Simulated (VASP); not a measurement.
# CdO (Monteponite) (Fm-3m) in VASP: notebook

The runs below take CdO (Monteponite) through vibrations by perturbation theory, with PBEsol.

Everything below comes from runs of VASP 6.6.1. Logs are shortened: lines on timing, memory, paths and dates and some standing lists are left out, and cuts for length are marked.

## (1) The cell of the first run

Symmetry: Fm-3m, No. 225, cubic system. The conventional cell has a = 4.690 Å, b = 4.690 Å, c = 4.690 Å, α = 90.00°, β = 90.00°, γ = 90.00°. Cd (site symmetry m-3m) has 6 O at 2.35 Å within 3.1 Å. O (site symmetry m-3m) has 6 Cd at 2.35 Å within 3.1 Å.

## (2) Vibrations by perturbation theory, PBEsol

INCAR

```
SYSTEM = CdO
PREC = Accurate
ENCUT = 520
EDIFF = 1E-8
ISMEAR = 1
SIGMA = 0.2
LREAL = .False.
LASPH = .True.
NELM = 80
ALGO = Normal
ISIF = 2
LWAVE = .False.
LCHARG = .False.
GGA = PS
IBRION = 8
NSW = 1
```

KPOINTS

```
Automatic mesh
0
Gamma
  16 16 16
  0 0 0
```

POSCAR

```
CdO
1.0
    0.0000000000      2.3450557353      2.3450557353
    2.3450557353      0.0000000000      2.3450557353
    2.3450557353      2.3450557353      0.0000000000
Cd O
1 1
Direct
    0.0000000000      0.0000000000      0.0000000000
    0.5000000000      0.5000000000      0.5000000000
```

Potentials or basis: VASP PAW PBE potentials, release 64 (Cd, O).

On the command line:

```bash
> cat potpaw_PBE.64/Cd/POTCAR potpaw_PBE.64/O/POTCAR > POTCAR
> mpirun -np 1 vasp_std > vasp.out
```

OUTCAR:

```text
SYSTEM = CdO
   PREC = Accurate
   ENCUT = 520
   EDIFF = 1E-8
   ISMEAR = 1
   LREAL = .False.
   LASPH = .True.
   NELM = 80
   ISIF = 2
   GGA = PS
   IBRION = 8
   NSW = 1

 ion  position               nearest neighbor table
   1  0.000  0.000  0.000-   2 2.35   2 2.35   2 2.35   2 2.35   2 2.35   2 2.35
   2  0.500  0.500  0.500-   1 2.35   1 2.35   1 2.35   1 2.35   1 2.35   1 2.35

  LATTYP: Found a face centered cubic cell.
 ALAT       =     4.6901114706

  Lattice vectors:

 A1 = (   0.0000000000,   2.3450557353,   2.3450557353)
 A2 = (   2.3450557353,   0.0000000000,   2.3450557353)
 A3 = (   2.3450557353,   2.3450557353,   0.0000000000)

Analysis of symmetry for initial positions (statically):
=====================================================================
 Subroutine PRICEL returns:
 Original cell was already a primitive cell.

 Routine SETGRP: Setting up the symmetry group for a
 face centered cubic supercell.

 Subroutine GETGRP returns: Found 48 space group operations
 (whereof 48 operations were pure point group operations)
 out of a pool of 48 trial point group operations.

The static configuration has the point symmetry O_h .

Analysis of symmetry for dynamics (positions and initial velocities):
=====================================================================
 Subroutine PRICEL returns:
 Original cell was already a primitive cell.

 Routine SETGRP: Setting up the symmetry group for a
 face centered cubic supercell.

 Subroutine GETGRP returns: Found 48 space group operations
 (whereof 48 operations were pure point group operations)
 out of a pool of 48 trial point group operations.

The dynamic configuration has the point symmetry O_h .

 Subroutine INISYM returns: Found 48 space group operations
 (whereof 48 operations are pure point group operations),
 and found     1 'primitive' translations

----------------------------------------------------------------------------------------

                                     Primitive cell

  volume of cell :      25.7923

  direct lattice vectors                    reciprocal lattice vectors
     0.000000000  2.345055735  2.345055735    -0.213214549  0.213214549  0.213214549
     2.345055735  0.000000000  2.345055735     0.213214549 -0.213214549  0.213214549
     2.345055735  2.345055735  0.000000000     0.213214549  0.213214549 -0.213214549

  length of vectors
     3.316409625  3.316409625  3.316409625     0.369298431  0.369298431  0.369298431

  position of ions in fractional coordinates (direct lattice)
     0.000000000  0.000000000  0.000000000
     0.500000000  0.500000000  0.500000000

  ion indices of the primitive-cell ions
   primitive index   ion index
                 1           1
                 2           2

----------------------------------------------------------------------------------------

 KPOINTS: Automatic mesh

Automatic generation of k-mesh.
 Grid dimensions read from file:
 generate k-points for:   16   16   16

 Generating k-lattice:

  Cartesian coordinates                     Fractional coordinates (reciprocal lattice)
    -0.013325909  0.013325909  0.013325909     0.062500000  0.000000000  0.000000000
     0.013325909 -0.013325909  0.013325909     0.000000000  0.062500000  0.000000000
     0.013325909  0.013325909 -0.013325909     0.000000000  0.000000000  0.062500000

  Length of vectors
     0.023081152  0.023081152  0.023081152

  Shift w.r.t. Gamma in fractional coordinates (k-lattice)
     0.000000000  0.000000000  0.000000000

 Subroutine IBZKPT returns following result:
[... 85 lines left out ...]
 NGX is ok and might be reduce to    28
   NGX = 13   NGY = 13   NGZ = 13

--------------------------------------- Ionic step        1  -------------------------------------------

 number of electron      18.0000003 magnetization

 Free energy of the ion-electron system (eV)
  ---------------------------------------------------
  ext. energy  EPLUGINS =         0.00000000
  ---------------------------------------------------
  free energy    TOTEN  =        -8.50085897 eV

  energy without entropy =       -8.50373992  energy(sigma->0) =       -8.50181928

 E-fermi :   1.9787     XC(G=0): -11.9958

 val. band max:        1.9672339101   @ k =   0.0625   0.0000   0.0000
 cond. band min:       2.1404911101   @ k =   0.0625   0.0625   0.0000
 fundamental gap:      0.1732572000
 Fermi energy:         1.9786972125

 k-point     1 :       0.0000    0.0000    0.0000
  band No.  band energies     occupation
      1     -15.4305      2.00000
      2      -4.7336      2.00000
      3      -4.7336      2.00000
      4      -4.7336      2.00000
      5      -4.4251      2.00000
      6      -4.4251      2.00000
      7       0.5542      2.00000
      8       0.5542      2.00000
      9       0.5542      2.00000
     10       1.4172      2.00053
     11      16.7135      0.00000
     12      18.8611      0.00000
     13      18.8611      0.00000
[... 354 lines left out ...]
  band No.  band energies     occupation
      1     -15.3557      2.00000
      2      -4.7724      2.00000
      3      -4.7274      2.00000
      4      -4.7033      2.00000
      5      -4.5600      2.00000
      6      -4.4436      2.00000
      7      -0.3150      2.00000
      8       0.5313      2.00000
      9       0.7834      2.00000
     10       2.5250     -0.00077
     11      15.5668      0.00000
     12      17.1182      0.00000
     13      18.7285      0.00000

 [... further k-points ...]

------------------------ aborting loop because EDIFF is reached ----------------------------------------

  FORCE on cell =-STRESS in cart. coord.  units (eV):
  Direction    XX          YY          ZZ          XY          YZ          ZX
  --------------------------------------------------------------------------------------
  -------------------------------------------------------------------------------------
  Total        0.2576403      0.2576403      0.2576403      0.0000000      0.0000000      0.0000000
  in kB       16.0042335     16.0042335     16.0042335      0.0000000      0.0000000      0.0000000
  external PRESSURE =      16.0042335 kB  Pullay stress =       0.0000000 kB

 VOLUME and BASIS-vectors are now :
 -----------------------------------------------------------------------------
  energy-cutoff  :      520.00
  volume of cell :       25.79
      direct lattice vectors                 reciprocal lattice vectors
     0.000000000  2.345055735  2.345055735    -0.213214549  0.213214549  0.213214549
     2.345055735  0.000000000  2.345055735     0.213214549 -0.213214549  0.213214549
     2.345055735  2.345055735  0.000000000     0.213214549  0.213214549 -0.213214549

 POSITION                                       TOTAL-FORCE (eV/Angst)
 -----------------------------------------------------------------------------------
      0.00000      0.00000      0.00000        -0.000000      0.000000     -0.000000
      2.34506      2.34506      2.34506         0.000000     -0.000000      0.000000
 -----------------------------------------------------------------------------------
    total drift:                                0.000000      0.000000      0.000000

  FREE ENERGIE OF THE ION-ELECTRON SYSTEM (eV)
  ---------------------------------------------------
  free  energy   TOTEN  =        -8.5008589681 eV

  energy  without entropy=       -8.5037399176  energy(sigma->0) =       -8.50181928

[... ionic steps 2 to 3 ...]

--------------------------------------- Ionic step        4  -------------------------------------------

------------------------ aborting loop because EDIFF is reached ----------------------------------------

[... ionic steps 5 to 6 ...]

--------------------------------------- Ionic step        7  -------------------------------------------

 Free energy of the ion-electron system (eV)
  ---------------------------------------------------
  ---------------------------------------------------
  free energy    TOTEN  =        -0.35819668 eV

  energy without entropy =       -0.35819668

------------------------ aborting loop because EDIFF is reached ----------------------------------------

 INTERNAL STRAIN TENSOR  FOR ION    2  DIRECTION 1   (eV/Angst):
 -----------------------------------------------------------------------------
    -0.00066  0.00000 -0.00000
    -0.00000  0.00676  0.00000
     0.00000  0.00000  0.00676

 INTERNAL STRAIN TENSOR FOR ION    2 for displacements in x,y,z  (eV/Angst):
          X           Y           Z          XY          YZ          ZX
  --------------------------------------------------------------------------------
  x     0.00000     0.00000     0.00000     0.00000     0.00000     0.00000
  y     0.00000     0.00000     0.00000     0.00000     0.00000     0.00000
  z     0.00000     0.00000     0.00000     0.00000     0.00000     0.00000

 SECOND DERIVATIVES (NOT SYMMETRIZED)
 ------------------------------------
               1X          1Y          1Z          2X          2Y          2Z
  1X    -3.727987    0.000000    0.000000    3.727987    0.000000    0.000000
  1Y     0.000000   -3.727987    0.000000    0.000000    3.727987    0.000000
  1Z     0.000000    0.000000   -3.727987    0.000000    0.000000    3.727987
  2X     3.714973    0.000000    0.000000   -3.714973    0.000000    0.000000
  2Y     0.000000    3.714973    0.000000    0.000000   -3.714973    0.000000
  2Z     0.000000    0.000000    3.714973    0.000000    0.000000   -3.714973

 Eigenvectors and eigenvalues of the dynamical matrix
 ----------------------------------------------------

   1 f  =    8.053044 THz    50.598769 2PiTHz  268.620643 cm-1    33.304700 meV
             X         Y         Z           dx          dy          dz
      0.000000  0.000000  0.000000    -0.353528    0.000000    0.000000
      2.345056  2.345056  2.345056     0.935424    0.000000    0.000000
[... 21 lines left out ...]
   6 f/i=    0.004657 THz     0.029260 2PiTHz    0.155334 cm-1     0.019259 meV
             X         Y         Z           dx          dy          dz
      0.000000  0.000000  0.000000     0.000000    0.000000    0.935424
      2.345056  2.345056  2.345056     0.000000    0.000000    0.353528

--------------------------------------------------------------------------------------------------------

 ELASTIC MODULI CONTR FROM IONIC RELAXATION (kBar)
 Direction    XX          YY          ZZ          XY          YZ          ZX
 --------------------------------------------------------------------------------
 XX           0.0000      0.0000      0.0000      0.0000      0.0000      0.0000
 YY           0.0000      0.0000      0.0000      0.0000      0.0000      0.0000
 ZZ           0.0000      0.0000      0.0000      0.0000      0.0000      0.0000
 XY           0.0000      0.0000      0.0000      0.0000      0.0000      0.0000
 YZ           0.0000      0.0000      0.0000      0.0000      0.0000      0.0000
 ZX           0.0000      0.0000      0.0000      0.0000      0.0000      0.0000
 --------------------------------------------------------------------------------
```

Run time: 7.4 min. Hardware: 1 thread of Intel Xeon Platinum 8259CL at 2.50GHz (Skylake/Cascade Lake), shared host; peak memory 0.39 GiB.

Results:

- Highest phonon frequency at Γ, LO-TO splitting left out: 269 cm⁻¹

Phonon frequencies in cm⁻¹ (negative: imaginary):
```
              q point        frequencies
(0.000, 0.000, 0.000)  0 0 0 269 269 269
```

Caveat: the cell wasn't relaxed at this level first, which shifts response properties; the PAW data sets were made with another functional, which shifts forces and pressure a little.

## (3) Vibrations by perturbation theory, PBEsol (phonons at volume x 1.015)

INCAR

```
PREC = Accurate
ENCUT = 520
EDIFF = 1E-8
ISMEAR = 1
SIGMA = 0.2
LREAL = False
LASPH = True
NELM = 100
ALGO = Normal
ISIF = 2
LWAVE = False
LCHARG = False
GGA = PS
IBRION = 8
NSW = 1
```

KPOINTS

```
regular mesh
0
Gamma
  16 16 16
```

POSCAR

```
CdO
1.0
    0.0000000000      2.3567228713      2.3567228713
    2.3567228713      0.0000000000      2.3567228713
    2.3567228713      2.3567228713      0.0000000000
Cd O
1 1
Direct
    0.0000000000      0.0000000000      0.0000000000
    0.5000000000      0.5000000000      0.5000000000
```

Potentials or basis: VASP PAW PBE potentials, release 64 (Cd, O).

On the command line:

```bash
> cat potpaw_PBE.64/Cd/POTCAR potpaw_PBE.64/O/POTCAR > POTCAR
> mpirun -np 1 vasp_std > vasp.out
```

OUTCAR:

```text
PREC = Accurate
   ENCUT = 520
   EDIFF = 1E-8
   ISMEAR = 1
   LREAL = False
   LASPH = True
   NELM = 100
   ISIF = 2
   GGA = PS
   IBRION = 8
   NSW = 1

 ion  position               nearest neighbor table
   1  0.000  0.000  0.000-   2 2.36   2 2.36   2 2.36   2 2.36   2 2.36   2 2.36
   2  0.500  0.500  0.500-   1 2.36   1 2.36   1 2.36   1 2.36   1 2.36   1 2.36

  LATTYP: Found a face centered cubic cell.
 ALAT       =     4.7134457426

  Lattice vectors:

 A1 = (   0.0000000000,   2.3567228713,   2.3567228713)
 A2 = (   2.3567228713,   0.0000000000,   2.3567228713)
 A3 = (   2.3567228713,   2.3567228713,   0.0000000000)

Analysis of symmetry for initial positions (statically):
=====================================================================
 Subroutine PRICEL returns:
 Original cell was already a primitive cell.

[... 615 lines left out ...]

 INTERNAL STRAIN TENSOR  FOR ION    2  DIRECTION 1   (eV/Angst):
 -----------------------------------------------------------------------------
    -0.00058 -0.00000  0.00000
    -0.00000  0.00676  0.00000
     0.00000  0.00000  0.00676

 INTERNAL STRAIN TENSOR FOR ION    2 for displacements in x,y,z  (eV/Angst):
          X           Y           Z          XY          YZ          ZX
  --------------------------------------------------------------------------------
  x     0.00000     0.00000     0.00000     0.00000     0.00000     0.00000
  y     0.00000     0.00000     0.00000     0.00000     0.00000     0.00000
  z     0.00000     0.00000     0.00000     0.00000     0.00000     0.00000

 SECOND DERIVATIVES (NOT SYMMETRIZED)
 ------------------------------------
               1X          1Y          1Z          2X          2Y          2Z
  1X    -3.379725    0.000000    0.000000    3.379725    0.000000    0.000000
  1Y     0.000000   -3.379725    0.000000    0.000000    3.379725    0.000000
  1Z     0.000000    0.000000   -3.379725    0.000000    0.000000    3.379725
  2X     3.381821    0.000000    0.000000   -3.381821    0.000000    0.000000
  2Y     0.000000    3.381821    0.000000    0.000000   -3.381821    0.000000
  2Z     0.000000    0.000000    3.381821    0.000000    0.000000   -3.381821

 Eigenvectors and eigenvalues of the dynamical matrix
 ----------------------------------------------------

   1 f  =    7.681499 THz    48.264281 2PiTHz  256.227220 cm-1    31.768112 meV
             X         Y         Z           dx          dy          dz
      0.000000  0.000000  0.000000     0.000000    0.352891    0.000000
      2.356723  2.356723  2.356723     0.000000   -0.935664    0.000000
[... 21 lines left out ...]
   6 f/i=    0.000786 THz     0.004939 2PiTHz    0.026218 cm-1     0.003251 meV
             X         Y         Z           dx          dy          dz
      0.000000  0.000000  0.000000     0.000000    0.000000    0.935664
      2.356723  2.356723  2.356723     0.000000    0.000000    0.352891

--------------------------------------------------------------------------------------------------------

 ELASTIC MODULI CONTR FROM IONIC RELAXATION (kBar)
 Direction    XX          YY          ZZ          XY          YZ          ZX
 --------------------------------------------------------------------------------
 XX           0.0000      0.0000      0.0000      0.0000      0.0000      0.0000
 YY           0.0000      0.0000      0.0000      0.0000      0.0000      0.0000
 ZZ           0.0000      0.0000      0.0000      0.0000      0.0000      0.0000
 XY           0.0000      0.0000      0.0000      0.0000      0.0000      0.0000
 YZ           0.0000      0.0000      0.0000      0.0000      0.0000      0.0000
 ZX           0.0000      0.0000      0.0000      0.0000      0.0000      0.0000
 --------------------------------------------------------------------------------
```

OSZICAR:

```text
N       E                     dE             d eps       ncg     rms          rms(c)
DAV:   1     0.116783389367E+03    0.11678E+03   -0.10708E+04  4002   0.142E+03
DAV:   2    -0.591701545568E+01   -0.12270E+03   -0.11357E+03  4205   0.331E+02
[... 42 lines left out ...]
RMM:   7    -0.358275530114E+00    0.35905E-05   -0.78517E-09 14158   0.786E-04    0.123E-04
RMM:   8    -0.358275482112E+00    0.48002E-07    0.18606E-10 14458   0.136E-04    0.464E-05
RMM:   9    -0.358275026690E+00    0.45542E-06   -0.20958E-10 14529   0.712E-05    0.140E-05
RMM:  10    -0.358274851501E+00    0.17519E-06    0.18121E-11 13859   0.239E-05    0.577E-06
RMM:  11    -0.358274865326E+00   -0.13825E-07   -0.30809E-11 11628   0.570E-06    0.617E-07
RMM:  12    -0.358274865717E+00   -0.39121E-09   -0.10485E-11  5332   0.113E-06    0.218E-07
 Linear response finished
```

stdout:

```text
POSCAR found type information on POSCAR CdO
 POSCAR found :  2 types and       2 ions
 scaLAPACK will be used
 -----------------------------------------------------------------------------
|                                                                             |
|                                                                             |
|     You enforced a specific xc type in the INCAR file but a different       |
|     I HOPE YOU KNOW WHAT YOU ARE DOING!                                     |
|                                                                             |
 -----------------------------------------------------------------------------

 LDA part: xc-table for (Slater+PW92), standard interpolation
 POSCAR, INCAR and KPOINTS ok, starting setup
 FFT: planning ... GRIDC
 FFT: planning ... GRID_SOFT
 FFT: planning ... GRID
 WAVECAR not read
 entering main loop
 Linear response reoptimize wavefunctions to high precision
 Linear response DOF=           2
 Linear response progress:
 first order change of Fermi-energy  -0.47412E-03
 force on displaced ion       1 direction 1 :  -3.380   0.000   0.000
 Linear response progress:
 first order change of Fermi-energy   0.19563E-02
 force on displaced ion       2 direction 1 :  -3.382   0.000   0.000
 Linear response finished
```

Run time: 7.3 min. Hardware: 1 thread of Intel Xeon Platinum 8259CL at 2.50GHz (Skylake/Cascade Lake), shared host; peak memory 0.39 GiB.

What came out:

```
Highest phonon frequency at Γ, LO-TO splitting left out : 256 cm⁻¹
```

Phonon frequencies in cm⁻¹ (negative: imaginary):
| q point | frequencies |
| --- | --- |
| (0.000, 0.000, 0.000) | 0 0 0 256 256 256 |

Caveat: the cell differs from its parent crystal (phonons at volume x 1.015); the PAW data sets were made with another functional, which shifts forces and pressure a little.
